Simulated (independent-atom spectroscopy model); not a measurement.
# Ag₂F: neutron scattering length density

Material: Ag₂F, density 8.927 g/cm³ (from a cell in the Crystallography Open Database). Computed from tabulated neutron scattering lengths and cross sections; absorption goes as the wavelength, and magnetic scattering is left out.

Input settings:

```yaml
task: "neutron"
elements: ["Ag", "F"]
counts: [2, 1]
density: 8.927   # g/cm^3
wavelength: 6.0   # A
hydrogen: "none present"
```

Wavelength 6 Å.

- Scattering length density: 4.01 × 10⁻⁶ Å⁻²
- Absorption coefficient: 9.68 cm⁻¹
- Incoherent coefficient: 0.0266 cm⁻¹
- N × coherent cross section (no crystal structure): 0.294 cm⁻¹
- 1/e length, absorption and incoherent: 1.03 mm
- X-ray scattering length density at Cu Kα (rₑNΣf₁, Henke): 66.7 × 10⁻⁶ Å⁻²
